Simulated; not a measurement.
**Levels of theory for CdCo2O4 (Fd-3m)**

All numbers come from a plane-wave code. Calculated for a static, non-magnetic cell.

Structure: CdCo2O4 (Fd-3m) from a database of computed structures, at its r2SCAN minimum. It is cubic, Fd-3m (No. 227); conventional cell a = 8.344 Å, 10.37 Å³ an atom. Around Cd lie 4 O at 2.11 Å; around Co lie 6 O at 1.93 Å; around O lie 3 Co at 1.93 Å and 1 Cd at 2.11 Å.

```
Cd Co O
1.0
     0.00000    4.17208    4.17208
     4.17208    0.00000    4.17208
     4.17208    4.17208    0.00000
Cd Co O
2 4 8
Direct
  0.75000 0.75000 0.75000
  0.50000 0.50000 0.50000
  0.12500 0.62500 0.12500
  0.62500 0.12500 0.12500
  0.12500 0.12500 0.12500
  0.12500 0.12500 0.62500
  0.89602 0.89602 0.89602
  0.35398 0.35398 0.93807
  0.31193 0.89602 0.89602
  0.89602 0.31193 0.89602
  0.35398 0.35398 0.35398
  0.89602 0.89602 0.31193
  0.93807 0.35398 0.35398
  0.35398 0.93807 0.35398
```

Relaxed lattice by functional, symmetry kept:
```json
{"functional": "PBE", "k mesh": "6×6×6", "a (Å)": "8.432", "volume (Å³/atom)": "10.70"}
{"functional": "r2SCAN", "k mesh": "6×6×6", "a (Å)": "8.344", "volume (Å³/atom)": "10.37"}
```

On this one geometry the levels give:

| level | k mesh | gap (eV) | kind | edges | least direct gap (eV) |
| --- | --- | --- | --- | --- | --- |
| PBE | 6×6×6 | 0.73 | indirect | X–U (0.60) → Γ–X (0.90) | 0.73 |
| PBE+SOC | 6×6×6 | 0.72 | direct | Γ–X (0.88) | 0.72 |
| r2SCAN | 6×6×6 | 1.53 | indirect | U → Γ–X (0.88) | 1.56 |
| HSE06 | 4×4×4 | 3.74 | indirect | K–Γ (0.33) → Γ–X (0.90) | 3.86 |
| PBE0 | 4×4×4 | 4.50 | indirect | K–Γ (0.33) → Γ–X (0.90) | 4.63 |

PBE, PBE+SOC: smearing of 0.02 eV; the others have fixed occupations.
Wave cutoffs: 420 eV, 500 eV (r2SCAN).
Points off the special ones are mesh points or PBE's searched band edges, reused at the other levels.

The HSE06 gap is indirect, 3.74 eV (K–Γ (0.33 of the way from K) to Γ–X (0.90 of the way from Γ)), below the direct gap of 3.86 eV at Γ–X (0.88 of the way from Γ). Spin-orbit coupling changes the PBE gap by 0.00 eV, to 0.72 eV.

r2SCAN covers 27 % of the step from PBE to HSE06. Spin-orbit coupling moves the least or the direct gap by up to 0.01 eV, so it can be left out where a tenth of an eV counts. Direct and least gap lie within 0.04 eV at some levels, so the kind of gap isn't settled.

Only the levels marked +SOC include spin-orbit coupling.

The meshes of the hybrids are coarse, so their gaps aren't converged to the digits shown.

Cost: 7 timed runs behind this (inputs of 14 atoms) needed 9 s to 1.8 min of wall time each (median 12 s), on one NVIDIA H100 GPU, with 2 threads of AMD EPYC 7R13 (Zen 3). Among them: PBE band structure, 10 s; r2SCAN single point, 11 s; PBE relaxation, 12 s; r2SCAN relaxation, 28 s; HSE06 single point, 1.8 min; PBE0 single point, 1.8 min. Each time covers all that its run computed. The hosts were shared, and the program was a development build.
